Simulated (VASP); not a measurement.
Runs of VASP 6.6.1 on TlCl. Symmetry: Pm-3m, No. 221, cubic system. Conventional cell: a = 3.834 Å, b = 3.834 Å, c = 3.834 Å, α = 90.00°, β = 90.00°, γ = 90.00°. Around Tl (site symmetry m-3m) lie 8 Cl at 3.32 Å. Cl (site symmetry m-3m) has 8 Tl at 3.32 Å as nearest neighbours. 

```csv
task,level,potentials or basis,spin,cell,k mesh,cutoff (eV),smearing,grid for exact exchange (PRECFOCK),exchange at q = 0,other keys,gap on the mesh (eV),pressure (GPa)
atomic charges,SCAN0,"VASP PAW PBE potentials, release 64 (Tl_d, Cl)",off,"atoms moved at random, drawn with an rms of 0.1 Å",4 × 4 × 4,520,tetrahedron,Fast,truncated,-,3.76,0.1
single point,PBEsol+D3(BJ),"VASP PAW PBE potentials, release 64 (Tl, Cl)","non-collinear, ferromagnetic start, SOC",as given,5 × 5 × 5,500,gaussian 0.01 eV,-,-,AMIX = 0.2; BMIX = 0.0001; AMIX_MAG = 0.8; BMIX_MAG = 0.0001; …,-,-2.9
band structure,B3LYP,"VASP PAW PBE potentials, release 64 (Tl_d, Cl)",off,as given,4 × 4 × 4,520,fermi-dirac 0.05 eV,Fast,truncated,-,3.31,(a)
relaxation of cell and atoms,B3LYP,"VASP PAW PBE potentials, release 64 (Tl_d, Cl)",off,relaxed,4 × 4 × 4,600,fermi-dirac 0.05 eV,Fast,truncated,-,3.58,0.0
single point,PBE0+TS,"VASP PAW PBE potentials, release 64 (Tl_d, Cl)",off,as given,4 × 4 × 4,520,fermi-dirac 0.02 eV,Normal,default,-,3.53,(b)
```

Q: Fill in the values left out.

A: (a) 2.9; (b) 0.7.

Caveats: the PAW data sets were made with another functional, which shifts forces and pressure a little; spin-orbit coupling is left out, which as a rule narrows the gap of such compounds by several tenths of an eV (some runs).

A k mesh can miss the band edges, and rows without SOC leave out spin-orbit coupling on Tl.

The runs don't all hold the same shells in valence.

Runs at the PBE level aren't shown here.

Timing: 5 timed runs behind this (inputs of 2 atoms) took 61 s to 21 min of wall time each (median 7.4 min), on one MPI rank of Intel Xeon Platinum 8259CL (Skylake/Cascade Lake) or Intel Xeon Platinum 8488C (Sapphire Rapids). For example: PBEsol+D3(BJ) single point with spin-orbit coupling, 61 s; B3LYP band structure, 11 min; B3LYP cell relaxation, 21 min. Launch command of the longest: `mpirun -np 1 vasp_std > vasp.out`. The times give a sense of scale, and aren't a controlled comparison. The hosts were shared with other jobs.
